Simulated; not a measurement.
# Ag: equation of state with LDA

Crystal: Ag.

```
Ag
1.0
     0.00000    2.04275    2.04275
     2.04275    0.00000    2.04275
     2.04275    2.04275    0.00000
Ag
1
Direct
  0.00000 0.00000 0.00000
```

```json
{"Program": "unnamed code", "Task": "equation of state", "Functional": "LDA", "Potentials or basis": "JTH PAW LDA", "Cutoff": "1380 eV", "Density cutoff": "6900 eV", "k mesh": "11 × 11 × 11", "Occupations": "fermi-dirac, width 0.05 eV", "Spin": "no spin polarisation"}
```

* Equilibrium volume: 15.99 Å³/atom (rough: see the caveat)
* Bulk modulus: 142 GPa (rough)

Energy against volume, from the lowest point:
```tsv
volume (Å³/atom)	energy (meV/atom)
16.025	0.00
16.366	3.66
16.707	12.77
17.048	26.57
17.389	44.38
17.730	65.62
18.071	89.78
```

All runs of the series together: 12 s on 2 threads of Arm Neoverse V1, with other jobs on the host.

Caveat: the minimum lies near or beyond the end of the volumes run.
